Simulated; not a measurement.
Input and command of a calculation (plane waves; scalar-relativistic PAW potentials unless the input names others):

```yaml
crystal:
  lattice:
    - [3.86549234, 0.0, 0.0]
    - [0.0, 3.86549234, 0.0]
    - [0.0, 0.0, 5.45560781]
  atoms:
    - { symbol: Al, position: [0.4725608001, 0.4725608001, 0.5] }
    - { symbol: Ga, position: [0.0167601369, 0.0167601369, 0.0] }
    - { symbol: P, position: [-0.0248710391, 0.5110459442, 0.2503912] }
    - { symbol: P, position: [0.5110459442, -0.0248710391, 0.7496088] }
basis:
  ecutwfc: 420
kpoints:
  mp_grid: { grid: [8, 8, 6] }
hamiltonian:
  xc: pbesol
scf:
  occupations: { method: fermi_dirac, width: 0.3 }
  n_extra_bands: 0
  max_iter: 75
output:
  forces: true
  eigenvalues: true
  stress: true
```

```bash
dft run input.yaml --threads 2 --pin off --max-ram 5120MiB --backend cpu --events-out ev --progress --plain --runs-dir out
```

Question: What will the program do with this input?

Answer: The program refuses it, because of too few bands (scf.n_extra_bands: not typed → 0). Also changed, but not at fault: scf.occupations: {"method": "gaussian", "width": 0.05} → {"method": "fermi_dirac", "width": 0.3}. With the sound run's settings it is accepted.

Abridged log:
```
Error: inconsistent input (scf.n_extra_bands, scf.occupations.method): n_bands = 13 leaves no empty band above the 13 bands per channel that the deck's 26 electrons occupy, and the occupations search for the Fermi level (a smearing at a finite width, or tetrahedra): a level found among occupied bands alone can fill a metal as an insulator; raise scf.n_extra_bands until at least 14 bands are solved (omitted, it auto-derives to 19) (see scf.n_extra_bands in the input reference)
```

Cost: 1 run of about 0.0062 core-minutes, on Intel Xeon Platinum 8259CL (Skylake/Cascade Lake) (shared hosts).